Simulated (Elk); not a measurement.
# Sr3SnO (Pm-3m) in Elk: reference runs

Reference runs on Sr3SnO: the cell as given.

All numbers are computed with Elk 11.2.3 (patched build); they aren't measurements. Logs are shortened: lines on timing, memory, paths and dates and some standing lists are left out, and cuts for length are marked.

**1. Starting point**

It takes space group Pm-3m (No. 221, cubic). Conventional cell: a = 5.120 Å, b = 5.120 Å, c = 5.120 Å, α = 90.00°, β = 90.00°, γ = 90.00°. Sn (site symmetry m-3m) has 12 Sr at 3.62 Å as nearest neighbours. Around Sr (site symmetry 4/mmm) lie 2 O at 2.56 Å. Around O (site symmetry m-3m) lie 6 Sr at 2.56 Å.

**2. Single point, PBE**

The input, elk.in:

```
tasks
  0
  33
  43
  53

xctype
  20

rgkmax
  10.0

gmaxvr
  20.0

lmaxapw
  10

lmaxo
  8

nrmtscf
  1.5

nxlo
  2

lorbcnd
  .true.

nempty
  8

epspot
  1e-06

epsengy
  1e-05

maxscl
  120

stype
  3

swidth
  0.001837466

tforce
  .true.

plot3d
  0 0 0
  1 0 0
  0 1 0
  0 0 1
  26 26 26

tshift
  .false.

sppath
  './'

avec
  9.67539775808 0.00000000000 0.00000000000
  0.00000000000 9.67539775808 0.00000000000
  0.00000000000 0.00000000000 9.67539775808

atoms
  3
  'Sn.in'
  1
  0.0000000000 0.0000000000 0.0000000000   0.000 0.000 0.000
  'Sr.in'
  3
  0.5000000000 0.5000000000 0.0000000000   0.000 0.000 0.000
  0.5000000000 0.0000000000 0.5000000000   0.000 0.000 0.000
  0.0000000000 0.5000000000 0.5000000000   0.000 0.000 0.000
  'O.in'
  1
  0.5000000000 0.5000000000 0.5000000000   0.000 0.000 0.000

ngridk
  5 5 5
```

The input, Sn.in:

```
 'Sn'                                       : spsymb
 'tin'                                      : spname
  -50.0000                                  : spzn
   216395.0922                              : spmass
  0.282843E-06    2.6000    49.2770    600    : rminsp, rmt, rmaxsp, nrmt
  17                                        : nstsp
   1   0   1   2.00000  T                   : nsp, lsp, ksp, occsp, spcore
   2   0   1   2.00000  T
   2   1   1   2.00000  T
   2   1   2   4.00000  T
   3   0   1   2.00000  T
   3   1   1   2.00000  T
   3   1   2   4.00000  T
   3   2   2   4.00000  T
   3   2   3   6.00000  T
   4   0   1   2.00000  T
   4   1   1   2.00000  F
   4   1   2   4.00000  F
   4   2   2   4.00000  F
   4   2   3   6.00000  F
   5   0   1   2.00000  F
   5   1   1   1.00000  F
   5   1   2   1.00000  F
   1                                        : apword
    0.1500   0  F                           : apwe0, apwdm, apwve
   0                                        : nlx
   5                                        : nlorb
   0   2                                    : lorbl, lorbord
    0.1500   0  F                           : lorbe0, lorbdm, lorbve
    0.1500   1  F
   1   2                                    : lorbl, lorbord
    0.1500   0  F                           : lorbe0, lorbdm, lorbve
    0.1500   1  F
   2   2                                    : lorbl, lorbord
    0.1500   0  F                           : lorbe0, lorbdm, lorbve
    0.1500   1  F
   1   2                                    : lorbl, lorbord
    0.1500   0  F                           : lorbe0, lorbdm, lorbve
   -3.1993   0  T
   2   2                                    : lorbl, lorbord
    0.1500   0  F                           : lorbe0, lorbdm, lorbve
   -0.9327   0  T
```

The input, Sr.in:

```
 'Sr'                                       : spsymb
 'strontium'                                : spname
  -38.0000                                  : spzn
   159721.4892                              : spmass
  0.324443E-06    2.6000    52.2837    600    : rminsp, rmt, rmaxsp, nrmt
  13                                        : nstsp
   1   0   1   2.00000  T                   : nsp, lsp, ksp, occsp, spcore
   2   0   1   2.00000  T
   2   1   1   2.00000  T
   2   1   2   4.00000  T
   3   0   1   2.00000  T
   3   1   1   2.00000  T
   3   1   2   4.00000  T
   3   2   2   4.00000  T
   3   2   3   6.00000  T
   4   0   1   2.00000  F
   4   1   1   2.00000  F
   4   1   2   4.00000  F
   5   0   1   2.00000  F
   1                                        : apword
    0.1500   0  F                           : apwe0, apwdm, apwve
   0                                        : nlx
  5    : nlorb
   0   2                                    : lorbl, lorbord
    0.1500   0  F                           : lorbe0, lorbdm, lorbve
    0.1500   1  F
   1   2                                    : lorbl, lorbord
    0.1500   0  F                           : lorbe0, lorbdm, lorbve
    0.1500   1  F
   0   2                                    : lorbl, lorbord
    0.1500   0  F                           : lorbe0, lorbdm, lorbve
   -1.5031   0  T
   1   2                                    : lorbl, lorbord
    0.1500   0  F                           : lorbe0, lorbdm, lorbve
   -0.8259   0  T
   2   2
    0.3000   0  F
    0.3000   1  F
```

The input, O.in:

```
 'O'                                        : spsymb
 'oxygen'                                   : spname
  -8.00000                                  : spzn
   29165.12205                              : spmass
  0.707107E-06    1.8000    30.4661    300    : rminsp, rmt, rmaxsp, nrmt
   4                                        : nstsp
   1   0   1   2.00000  T                   : nsp, lsp, ksp, occsp, spcore
   2   0   1   2.00000  F
   2   1   1   2.00000  F
   2   1   2   2.00000  F
   1                                        : apword
    0.1500   0  F                           : apwe0, apwdm, apwve
   0                                        : nlx
   3                                        : nlorb
   0   2                                    : lorbl, lorbord
    0.1500   0  F                           : lorbe0, lorbdm, lorbve
    0.1500   1  F
   1   2                                    : lorbl, lorbord
    0.1500   0  F                           : lorbe0, lorbdm, lorbve
    0.1500   1  F
   0   2                                    : lorbl, lorbord
    0.1500   0  F                           : lorbe0, lorbdm, lorbve
   -0.8727   0  T
```

Potentials or basis: APW+lo converged.

Launch:

```console
$ OMP_NUM_THREADS=8 elk
```

INFO.OUT:

```text
┌─────────────────────────┐
│ Elk code version 11.2.3 │
└─────────────────────────┘

All units are atomic (Hartree, Bohr, etc.)

┌─────────────────────────────────────────────────┐
│ Ground-state run starting from atomic densities │
└─────────────────────────────────────────────────┘

Lattice vectors :
   9.675397758       0.000000000       0.000000000
   0.000000000       9.675397758       0.000000000
   0.000000000       0.000000000       9.675397758

Reciprocal lattice vectors :
  0.6493981399       0.000000000       0.000000000
   0.000000000      0.6493981399       0.000000000
   0.000000000       0.000000000      0.6493981399

Unit cell volume      :    905.7461236
Brillouin zone volume :   0.2738628485

Muffin-tin inner radius fraction :   0.1000000000E-01

Nuclei treated as point charges

Species : 1 (Sn)
 parameters loaded from : Sn.in
 name : tin
 nuclear charge    :   -50.00000000
 electronic charge :    50.00000000
 atomic mass :    216395.0922
 muffin-tin radius :    2.600000000
 number of radial points in muffin-tin :    897
 inner part over the whole radius :   0.9999503718E-02
 number on inner part of muffin-tin    :    646
 approximate nuclear radius :   0.8828114845E-04
 number of mesh points to nuclear radius :    336
 atomic positions (lattice), magnetic fields (Cartesian) :
  1 :   0.00000000  0.00000000  0.00000000    0.00000000  0.00000000  0.00000000

Species : 2 (Sr)
 parameters loaded from : Sr.in
 name : strontium
 nuclear charge    :   -38.00000000
 electronic charge :    38.00000000
 atomic mass :    159721.4892
 muffin-tin radius :    2.600000000
 number of radial points in muffin-tin :    897
 inner part over the whole radius :   0.9839371311E-02
 number on inner part of muffin-tin    :    643
 approximate nuclear radius :   0.8067967193E-04
 number of mesh points to nuclear radius :    326
 atomic positions (lattice), magnetic fields (Cartesian) :
  1 :   0.50000000  0.50000000  0.00000000    0.00000000  0.00000000  0.00000000
  2 :   0.50000000  0.00000000  0.50000000    0.00000000  0.00000000  0.00000000
  3 :   0.00000000  0.50000000  0.50000000    0.00000000  0.00000000  0.00000000

Species : 3 (O)
 parameters loaded from : O.in
 name : oxygen
 nuclear charge    :   -8.000000000
 electronic charge :    8.000000000
 atomic mass :    29165.12205
 muffin-tin radius :    1.800000000
 number of radial points in muffin-tin :    449
 inner part over the whole radius :   0.9710419873E-02
 number on inner part of muffin-tin    :    312
 approximate nuclear radius :   0.5115538663E-04
 number of mesh points to nuclear radius :    140
 atomic positions (lattice), magnetic fields (Cartesian) :
  1 :   0.50000000  0.50000000  0.50000000    0.00000000  0.00000000  0.00000000

Total number of atoms per unit cell :    5
Total muffin-tin volume :    318.9177310
 ratio of muffin-tin to unit cell volume :   0.3521049913

Spin treatment :
 spin-unpolarised

[... 76 lines left out ...]
 Madelung                    :     -19135.426370584
 xc potential                :     -654.10041703701
 exchange                    :     -481.41407315270
 correlation                 :     -8.6560240507793
 electron entropic           :    -0.10068772776751E-03
 total energy                :     -15795.171733205
[... 12 lines left out ...]
 interstitial                :    7.728895047
 muffin-tins (core leakage)
  species : 1 (Sn)
   atom 1                    :    48.20679673     (  0.6680496089E-04)
  species : 2 (Sr)
   atom 1                    :    35.91430938     (  0.2823980855E-04)
   atom 2                    :    35.91430938     (  0.2823980855E-04)
   atom 3                    :    35.91430938     (  0.2823980855E-04)
  species : 3 (O)
   atom 1                    :    8.321380077     ( -0.9510392802E-06)
 total in muffin-tins        :    164.2711050
 total calculated charge     :    171.9997084
 total charge                :    172.0000000
 error                       :   0.2916485426E-03

┌─────────────────┐
│ Loop number : 2 │
└─────────────────┘

Energies :
 Fermi                       :     0.14326696444467
 sum of occupied eigenvalues :     -9399.8227291607
 electron kinetic            :      16406.410767998
 core electron kinetic       :      16012.902962450
 Coulomb                     :     -31711.606197282
 Coulomb potential           :     -25152.330967106
 nuclear-nuclear             :     -1657.3088533168
 electron-nuclear            :     -34983.366538619
 Madelung                    :     -19135.440713729
 xc potential                :     -653.90253005264
 exchange                    :     -481.40521421225
 correlation                 :     -8.6561467145344
 electron entropic           :    -0.10042012266459E-03
 total energy                :     -15795.256890631
[... 12 lines left out ...]
 interstitial                :    7.738416259
 muffin-tins (core leakage)
  species : 1 (Sn)
   atom 1                    :    48.20762316     (  0.6677911474E-04)
  species : 2 (Sr)
   atom 1                    :    35.91632073     (  0.2822673814E-04)
   atom 2                    :    35.91632073     (  0.2822673814E-04)
   atom 3                    :    35.91632073     (  0.2822673814E-04)
  species : 3 (O)
   atom 1                    :    8.304998393     ( -0.9510175829E-06)
 total in muffin-tins        :    164.2615837
 total calculated charge     :    171.9997091
 total charge                :    172.0000000
 error                       :   0.2909102280E-03

RMS change in Kohn-Sham potential (target) :   0.5980946650     (  0.1000000000E-05)
Absolute change in total energy (target)   :   0.8515742521E-01 (  0.1000000000E-04)

[... 15 loops left out; their totals and residuals stand in TOTENERGY.OUT and RMSDVS.OUT ...]

┌──────────────────┐
│ Loop number : 18 │
└──────────────────┘

Energies :
 Fermi                       :     0.25975273341331
 sum of occupied eigenvalues :     -9380.3614686392
 electron kinetic            :      16406.057099054
 core electron kinetic       :      16011.652376141
 Coulomb                     :     -31710.390649929
 Coulomb potential           :     -25148.227249230
 nuclear-nuclear             :     -1657.3088533168
 electron-nuclear            :     -34983.878926477
 Madelung                    :     -19136.277025314
 xc potential                :     -638.19131846330
 exchange                    :     -481.10833326813
 correlation                 :     -8.6634130179461
 electron entropic           :    -0.94045120256033E-04
 total energy                :     -15794.105391206
[... 12 lines left out ...]
 interstitial                :    8.066589020
 muffin-tins (core leakage)
  species : 1 (Sn)
   atom 1                    :    48.19734942     (  0.6507199731E-04)
  species : 2 (Sr)
   atom 1                    :    36.02600127     (  0.2778795934E-04)
   atom 2                    :    36.02600127     (  0.2778795934E-04)
   atom 3                    :    36.02600127     (  0.2778795934E-04)
  species : 3 (O)
   atom 1                    :    7.658057751     ( -0.9506344445E-06)
 total in muffin-tins        :    163.9334110
 total calculated charge     :    171.9997559
 total charge                :    172.0000000
 error                       :   0.2441047011E-03

RMS change in Kohn-Sham potential (target) :   0.1110438215E-07 (  0.1000000000E-05)
Absolute change in total energy (target)   :   0.9091434549E-05 (  0.1000000000E-04)

Convergence targets achieved

┌──────────────────┐
│ Loop number : 19 │
└──────────────────┘

Energies :
 Fermi                       :     0.25975273498217
 sum of occupied eigenvalues :     -9380.3614681046
 electron kinetic            :      16406.057099523
 core electron kinetic       :      16011.652376651
 Coulomb                     :     -31710.390650102
 Coulomb potential           :     -25148.227249328
 nuclear-nuclear             :     -1657.3088533168
 electron-nuclear            :     -34983.878926651
 Madelung                    :     -19136.277025438
 xc potential                :     -638.19131829949
 exchange                    :     -481.10833326114
 correlation                 :     -8.6634130189658
 electron entropic           :    -0.94045118530875E-04
 total energy                :     -15794.105390905
[... 12 lines left out ...]
 interstitial                :    8.066589039
 muffin-tins (core leakage)
  species : 1 (Sn)
   atom 1                    :    48.19734942     (  0.6507199685E-04)
  species : 2 (Sr)
   atom 1                    :    36.02600127     (  0.2778795808E-04)
   atom 2                    :    36.02600127     (  0.2778795808E-04)
   atom 3                    :    36.02600127     (  0.2778795808E-04)
  species : 3 (O)
   atom 1                    :    7.658057738     ( -0.9506340812E-06)
 total in muffin-tins        :    163.9334110
 total calculated charge     :    171.9997559
 total charge                :    172.0000000
 error                       :   0.2441047004E-03

┌──────────────────────────────┐
│ Self-consistent loop stopped │
└──────────────────────────────┘

Wrote STATE.OUT

Warning : forces can be off the total's slope at a low rgkmax or by a GGA

Forces :
 species :    1 (Sn)
  atom :    1
   Hellmann-Feynman          :     0.00000000    0.00000000    0.00000000
   IBS                       :    -0.00000000   -0.00000000    0.00000000
   total force               :    -0.00000000   -0.00000000    0.00000000
   total magnitude           :     0.00000000
 species :    2 (Sr)
  atom :    1
   Hellmann-Feynman          :     0.00000000    0.00000000    0.00000000
   IBS                       :    -0.00000000   -0.00000000    0.00000000
   total force               :     0.00000000    0.00000000    0.00000000
   total magnitude           :     0.00000000
  atom :    2
   Hellmann-Feynman          :    -0.00000000    0.00000000    0.00000000
   IBS                       :     0.00000000    0.00000000    0.00000000
   total force               :     0.00000000    0.00000000    0.00000000
   total magnitude           :     0.00000000
  atom :    3
   Hellmann-Feynman          :    -0.00000000    0.00000000    0.00000000
   IBS                       :     0.00000000    0.00000000    0.00000000
   total force               :     0.00000000    0.00000000    0.00000000
   total magnitude           :     0.00000000
 species :    3 (O)
  atom :    1
   Hellmann-Feynman          :    -0.00000000    0.00000000    0.00000000
   IBS                       :     0.00000000   -0.00000000    0.00000000
   total force               :    -0.00000000   -0.00000000    0.00000000
   total magnitude           :     0.00000000
```

It took 3.1 min on 8 threads of Arm Neoverse N1, shared host; peak memory 1.5 GiB.

What came out:

```
Free energy                          : -429779.5022 eV
Band gap on the k mesh               : none (metal or under the smearing width)
Density of states at the Fermi level : 0.29 states/eV per cell
```

Levels at points of the mesh, in eV from the Fermi level:
```csv
k point,band 25,band 26,band 27,band 28,band 29,band 30,band 31,band 32
"(0.00, 0.00, 0.00)",-3.54,-0.19,-0.19,0.06,0.06,0.06,0.58,0.58
```
